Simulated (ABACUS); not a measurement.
A run of ABACUS 3.10.1 is set up as follows.

INPUT

```
INPUT_PARAMETERS
suffix              TePd
calculation         scf
basis_type          pw
pseudo_dir          ./
symmetry            1
dft_functional      pbesol
ecutwfc             83
pseudo_rcut         7
nspin               1
nbands              41
ks_solver           dav
smearing_method     fd
smearing_sigma      0.00367493
scf_thr             1e-08
scf_nmax            100
mixing_type         broyden
mixing_beta         0.7
cal_force           1
cal_stress          1
kpar                4
```

Contents of STRU:

```
ATOMIC_SPECIES
Te 127.6000 Te.upf
Pd 106.4200 Pd.upf

LATTICE_CONSTANT
1.8897261246

LATTICE_VECTORS
4.1521000000 0.0000000000 0.0000000000
-2.0760500000 3.5958240791 0.0000000000
0.0000000000 0.0000000000 5.6719000000

ATOMIC_POSITIONS
Direct

Te
0.0
2
0.6666666667 0.3333333333 0.7500000000 1 1 1
0.3333333333 0.6666666667 0.2500000000 1 1 1

Pd
0.0
2
0.0000000000 0.0000000000 0.5000000000 1 1 1
0.0000000000 0.0000000000 0.0000000000 1 1 1
```

The input KPT:

```
K_POINTS
0
Gamma
7 7 5 0 0 0
```

Potentials or basis: PseudoDojo NC SR 0.4.1 PBEsol standard, plane waves.

Launch:

```console
$ OMP_NUM_THREADS=1 mpirun -np 4 abacus > log
```

**Question.** Estimate the band gap on the k mesh.

**Answer.** None (metal or under the smearing width).

**Question.** Predict the pressure.

**Answer.** -0.3 GPa.

Stress tensor (GPa, compression positive):
```
-0.03  0.00  0.00
 0.00 -0.03  0.00
 0.00  0.00 -0.94
```

Caveat: this set's palladium file may shift the pressure by some GPa. The run has no spin-orbit coupling, so splittings on Te are missing.

Time and hardware: a run of the PBEsol single point behind this (4 atoms in its input) took 34 s (wall time) on 4 MPI ranks of Intel Xeon 6975P-C (Granite Rapids). The host was shared with other jobs.
